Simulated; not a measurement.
The calculation used an electronic-structure code, DFT r2SCAN, scalar-relativistic, plane waves, PAW.

Structure of YPd3:

```
CELL_PARAMETERS angstrom
4.09487 0.00000 0.00000
0.00000 4.09487 0.00000
0.00000 0.00000 4.09487
ATOMIC_POSITIONS crystal
Y 0.00000 0.00000 0.00000
Pd 0.00000 0.50000 0.50000
Pd 0.50000 0.00000 0.50000
Pd 0.50000 0.50000 0.00000
```

Cutoff 500 eV; k points 10×10×10 on the computed 4-atom cell (Γ-centred); Gaussian smearing, width 0.10 eV; no spin polarisation.

Levels along Γ–X–M–Γ–R–X | R–M, in eV from the Fermi level, sorted by energy at each point. Points in fractions of the primitive reciprocal vectors: Γ (0.000 0.000 0.000), X (0.000 0.500 0.000), M (0.500 0.500 0.000), R (0.500 0.500 0.500).
| point | k (1/Å, with 2π) | band 29 | band 30 | band 31 | band 32 | band 33 | band 34 | band 35 |
| --- | --- | --- | --- | --- | --- | --- | --- | --- |
| Γ | 0.000 | -0.60 | -0.12 | -0.12 | -0.12 | 3.75 | 3.75 | 3.75 |
| - | 0.110 | -0.63 | -0.23 | -0.23 | -0.12 | 3.05 | 3.71 | 3.71 |
| - | 0.219 | -0.73 | -0.51 | -0.51 | -0.12 | 2.19 | 3.56 | 3.56 |
| - | 0.329 | -0.90 | -0.90 | -0.87 | -0.12 | 1.26 | 3.30 | 3.30 |
| - | 0.438 | -1.32 | -1.21 | -0.98 | -0.12 | 0.33 | 2.97 | 2.97 |
| - | 0.548 | -1.66 | -1.43 | -1.00 | -0.52 | -0.12 | 2.67 | 2.67 |
| - | 0.658 | -1.77 | -1.64 | -1.20 | -0.99 | -0.12 | 2.46 | 2.46 |
| X | 0.767 | -1.77 | -1.73 | -1.49 | -0.99 | -0.12 | 2.39 | 2.39 |
| - | 0.877 | -1.78 | -1.72 | -1.33 | -1.03 | -0.20 | 2.37 | 2.44 |
| - | 0.986 | -1.78 | -1.66 | -1.14 | -1.09 | -0.39 | 2.34 | 2.59 |
| - | 1.096 | -1.79 | -1.63 | -1.32 | -0.87 | -0.66 | 2.27 | 2.68 |
| - | 1.206 | -1.79 | -1.66 | -1.54 | -0.93 | -0.70 | 2.20 | 2.47 |
| - | 1.315 | -1.82 | -1.78 | -1.73 | -1.18 | -0.64 | 2.13 | 2.26 |
| - | 1.425 | -2.04 | -1.88 | -1.77 | -1.35 | -0.66 | 2.09 | 2.12 |
| M | 1.534 | -1.95 | -1.95 | -1.77 | -1.41 | -0.69 | 2.08 | 2.08 |
| - | 1.689 | -1.99 | -1.91 | -1.79 | -1.29 | -0.60 | 2.05 | 2.20 |
| - | 1.844 | -1.89 | -1.81 | -1.67 | -1.02 | -0.30 | 2.02 | 2.46 |
| - | 1.999 | -1.65 | -1.51 | -1.32 | -0.73 | 0.19 | 2.06 | 2.77 |
| - | 2.154 | -1.27 | -1.26 | -1.01 | -0.47 | 0.99 | 2.22 | 3.17 |
| - | 2.309 | -1.02 | -0.72 | -0.72 | -0.28 | 2.04 | 2.54 | 3.56 |
| - | 2.464 | -0.67 | -0.33 | -0.29 | -0.16 | 3.06 | 3.06 | 3.69 |
| Γ | 2.619 | -0.60 | -0.12 | -0.12 | -0.12 | 3.75 | 3.75 | 3.75 |
| - | 2.809 | -0.70 | -0.40 | -0.40 | -0.19 | 3.07 | 3.07 | 3.08 |
| - | 2.999 | -1.09 | -1.09 | -1.06 | -0.28 | 1.93 | 2.63 | 2.63 |
| - | 3.189 | -1.59 | -1.43 | -1.43 | -0.34 | 0.98 | 2.38 | 2.38 |
| - | 3.379 | -2.11 | -1.58 | -1.58 | -0.39 | 0.60 | 2.22 | 2.22 |
| - | 3.569 | -1.42 | -1.42 | -1.16 | -0.42 | 0.89 | 2.10 | 2.10 |
| - | 3.758 | -0.78 | -0.78 | -0.45 | 0.15 | 1.50 | 1.97 | 1.97 |
| R | 3.948 | -0.45 | -0.45 | -0.45 | 0.98 | 1.88 | 1.88 | 1.88 |
| - | 4.103 | -0.70 | -0.65 | -0.47 | 0.39 | 1.50 | 1.95 | 2.01 |
| - | 4.258 | -1.31 | -1.10 | -0.50 | -0.48 | 0.71 | 2.12 | 2.33 |
| - | 4.413 | -1.90 | -1.57 | -1.13 | -0.55 | -0.08 | 2.31 | 2.55 |
| - | 4.568 | -1.80 | -1.65 | -1.57 | -0.57 | -0.57 | 2.53 | 2.60 |
| - | 4.723 | -1.81 | -1.76 | -1.33 | -0.90 | -0.48 | 2.53 | 2.53 |
| - | 4.878 | -1.79 | -1.72 | -1.23 | -1.07 | -0.26 | 2.43 | 2.43 |
| X | 5.033 | -1.77 | -1.73 | -1.49 | -0.99 | -0.12 | 2.39 | 2.39 |
| R | 5.033 | -0.45 | -0.45 | -0.45 | 0.98 | 1.88 | 1.88 | 1.88 |
| - | 5.143 | -0.56 | -0.56 | -0.49 | 0.65 | 1.69 | 1.91 | 1.91 |
| - | 5.252 | -0.82 | -0.82 | -0.58 | 0.03 | 1.21 | 1.97 | 1.97 |
| - | 5.362 | -1.18 | -1.18 | -0.74 | -0.64 | 0.65 | 2.02 | 2.02 |
| - | 5.472 | -1.57 | -1.57 | -1.27 | -0.93 | 0.11 | 2.04 | 2.04 |
| - | 5.581 | -1.90 | -1.85 | -1.84 | -1.14 | -0.32 | 2.06 | 2.06 |
| - | 5.691 | -1.96 | -1.96 | -1.79 | -1.32 | -0.60 | 2.07 | 2.07 |
| M | 5.800 | -1.95 | -1.95 | -1.77 | -1.41 | -0.69 | 2.08 | 2.08 |

Cost: 1 run of about 1 core-minutes, on Arm Neoverse V1 (shared hosts).